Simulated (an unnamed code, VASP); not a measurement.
This is a calculation of TiSe for VASP 6.6.1.

INCAR

```
ALGO     = Normal         # electronic algorithm
EDIFF    = 1E-7           # SCF threshold, eV
ENCUT    = 520            # plane-wave cutoff, eV
GGA      = PS             # functional
ISIF     = 2              # what is computed and relaxed
ISMEAR   = -1             # smearing method
LASPH    = True           # aspherical terms in the spheres
LCHARG   = False          # write CHGCAR
LREAL    = False          # projectors in reciprocal space
LWAVE    = False          # write WAVECAR
NBANDS   = 26             # bands
NELM     = 60             # most SCF steps
PREC     = Accurate       # precision mode
SIGMA    = 0.05           # smearing width, eV
```

File KPOINTS:

```
k-points
0
Gamma
  9 9 5
```

POSCAR

```
TiSe
1.0
    3.4863469609      0.0000000000      0.0000000000
   -1.7431734805      3.0192650346      0.0000000000
    0.0000000000      0.0000000000      6.0930255962
Se Ti
2 2
Direct
    0.6666666667      0.3333333333      0.7500000000
    0.3333333333      0.6666666667      0.2500000000
    0.0000000000      0.0000000000      0.5000000000
    0.0000000000      0.0000000000      0.0000000000
```

Potentials or basis: VASP PAW PBE potentials, release 64 (Se, Ti_sv).

Run with:

```bash
$ cat potpaw_PBE.64/Se/POTCAR potpaw_PBE.64/Ti_sv/POTCAR > POTCAR
$ mpirun -np 1 vasp_std > vasp.out
```

**Question.** Set up the same calculation for the unnamed code. Potentials there: unnamed-code PAW.

**Answer.** As run (the cutoff follows the program's own potentials):

The input input.yaml:

```yaml
crystal:
  lattice:
    - [3.4863469609, 0.0, 0.0]
    - [-1.7431734805, 3.0192650346, 0.0]
    - [0.0, 0.0, 6.0930255962]
  atoms:
    - { symbol: Se, position: [0.6666666667, 0.3333333333, 0.75] }
    - { symbol: Se, position: [0.3333333333, 0.6666666667, 0.25] }
    - { symbol: Ti, position: [0.0, 0.0, 0.5] }
    - { symbol: Ti, position: [0.0, 0.0, 0.0] }
hamiltonian:
  xc: pbesol
  pseudopotentials: { kind: paw }
kpoints:
  mp_grid: { grid: [9, 9, 5] }
scf:
  occupations: { method: fermi_dirac, width: 0.05 }
output:
  forces: true
  stress: true
  eigenvalues: true
```

Potentials or basis: unnamed-code PAW.

Run with:

```sh
$ dft run input.yaml --threads 1 --pin off --max-ram 3584MiB --backend cpu --events-out ev --progress --plain --runs-dir out
```

Both were run:

|  | VASP | unnamed code | unnamed code less VASP |
| --- | --- | --- | --- |
| gap on the k mesh at the Fermi level (eV) | none | none | - |
| pressure (GPa) | 8.3 | 7.9 | -0.34 |
| largest component of the traceless stress (GPa) | 8.85 | 8.85 | -0.005 |

A gap of «none» marks a metal or a gap that the smearing closes. The two sets of potentials don't hold the same shells in valence.

Caveats: the PAW data sets were made with another functional, which shifts forces and pressure a little (VASP); the PAW data sets come from PBE, with cores solved anew for the run's functional, which leaves a small shift of forces and pressure (unnamed code).

Run times:

|  | VASP | unnamed code |
| --- | --- | --- |
| wall time | not given | 4.2 s |
| run on | 1 core | 1 thread |
| processor | Intel Xeon Platinum 8559C (Emerald Rapids) | Intel Xeon at 2.3 GHz |
| launch command | `mpirun -np 1 vasp_std > vasp.out` | `dft run input.yaml --threads 1 --pin off --max-ram 3584MiB --backend cpu --events-out ev --progress --plain --runs-dir out` |

Each time is that of a single run on a shared host, so it is rough. A run may also have computed things that aren't shown. The unnamed code was a development build.
